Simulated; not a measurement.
**CsAgCl2: a relaxation**

Aim: relax the cell and atoms of CsAgCl2.

Program: an electronic-structure code. Level of theory: DFT PBE, scalar-relativistic, plane waves, PAW. These are calculated values, not measurements.

## Step 1: The starting structure

It takes space group Cmcm (No. 63, orthorhombic). Conventional cell: a = 4.374 Å, b = 19.199 Å, c = 5.685 Å, α = 90.00°, β = 90.00°, γ = 90.00°. Cs (site symmetry m2m) is surrounded by 8 Cl at 3.42 to 3.67 Å. Around Ag (site symmetry m2m) lie 5 Cl at 2.48 to 2.87 Å. Cl (site symmetry m2m) is surrounded by 4 Ag at 2.67 to 2.87 Å and 2 Cs at 3.42 Å. Cl (site symmetry m2m) has 1 Ag at 2.48 Å and 6 Cs at 3.59 to 3.67 Å as nearest neighbours.

Coordinates:

```
CELL_PARAMETERS angstrom
2.18680 -9.59950 0.00000
2.18680 9.59950 0.00000
0.00000 0.00000 5.68500
ATOMIC_POSITIONS crystal
Cs 0.41700 0.58300 0.25000
Cs 0.58300 0.41700 0.75000
Ag 0.19990 0.80010 0.25000
Ag 0.80010 0.19990 0.75000
Cl 0.78010 0.21990 0.25000
Cl 0.21990 0.78010 0.75000
Cl 0.07050 0.92950 0.25000
Cl 0.92950 0.07050 0.75000
```

The structure comes from the Crystallography Open Database.

## Step 2: Probe: one point at the start

The input, input.yaml:

```yaml
crystal:
  lattice:
    - [2.1868, -9.5995, 0.0]
    - [2.1868, 9.5995, 0.0]
    - [0.0, 0.0, 5.685]
  atoms:
    - { symbol: Cs, position: [0.417, 0.583, 0.25] }
    - { symbol: Cs, position: [0.583, 0.417, 0.75] }
    - { symbol: Ag, position: [0.1999, 0.8001, 0.25] }
    - { symbol: Ag, position: [0.8001, 0.1999, 0.75] }
    - { symbol: Cl, position: [0.7801, 0.2199, 0.25] }
    - { symbol: Cl, position: [0.2199, 0.7801, 0.75] }
    - { symbol: Cl, position: [0.0705, 0.9295, 0.25] }
    - { symbol: Cl, position: [0.9295, 0.0705, 0.75] }
basis:
  ecutwfc: 420
kpoints:
  mp_grid: { grid: [4, 4, 4] }
hamiltonian:
  xc: pbe
scf:
  occupations: { method: gaussian, width: 0.1 }
output:
  forces: true
  stress: true
  eigenvalues: true
```

The run is started by

```console
$ dft run input.yaml --threads 4 --pin off --max-ram 9216MiB --backend cpu --events-out ev --progress --plain --runs-dir out
```

Standard output (excerpt; [...] marks lines left out):

```text
Warning: RAYON_NUM_THREADS=4 ignored (pool sized by the plan → 4); use --threads N
[...]
Pseudopotentials: kind: paw
Pseudopotential: Cs, paw, valence charge 9, recommended cutoff 420 eV (normal), Cs.paw
Pseudopotential: Ag, paw, valence charge 19, recommended cutoff 420 eV (normal), Ag.paw
Pseudopotential: Cl, paw, valence charge 7, recommended cutoff 420 eV (normal), Cl.paw
Functional definition: PBE
[...]
Crystal: 8 atoms, lattice volume = 238.681 Å³
Basis set: ecut = 420 eV, 4685 PW (Γ), FFT grids on a1+a2, a2, a3, exchange–correlation on 60×144×80 points (8 copies of the dense FFT grid, shifted against one another)
Bands: 51, of which v1, the nominal top of the filled ones, is band 42 counted from 1 (41 counted from 0)
[...]
E sigma→0 (E₀):  -30850.400873 eV
Fermi energy:    6.223892 eV
[...]
--- Forces (eV/Å), atoms counted from 1 ---
  atom   1  Cs     0.00000000    -0.03750805     0.00000000
  atom   2  Cs     0.00000000     0.03750805     0.00000000
  atom   3  Ag     0.00000000    -0.19756081     0.00000000
  atom   4  Ag     0.00000000     0.19756081     0.00000000
  atom   5  Cl     0.00000000     0.15529433     0.00000000
  atom   6  Cl     0.00000000    -0.15529433     0.00000000
  atom   7  Cl     0.00000000     0.20476837     0.00000000
  atom   8  Cl     0.00000000    -0.20476837     0.00000000
[...]
--- Stress (GPa, compression-positive) ---
        0.836009       0.000000       0.000000
        0.000000       1.712561       0.000000
        0.000000       0.000000       1.031578
  P = ⅓ Tr σ = 1.1934 GPa (11.934 kbar)
--- Band table (eV; the first three rows and the last of 21) ---
[...]
```

Wall time 4.2 s (4 threads of Arm Neoverse V1, shared host); peak memory 0.73 GiB.

Read-out: pressure 1.2 GPa, largest force 0.20 eV/Å, gap on this mesh 2.33 eV. By this gap the next run takes a mesh of 6×6×6 and a smearing of 0.02 eV.

(Continued in part 2 of 3.)
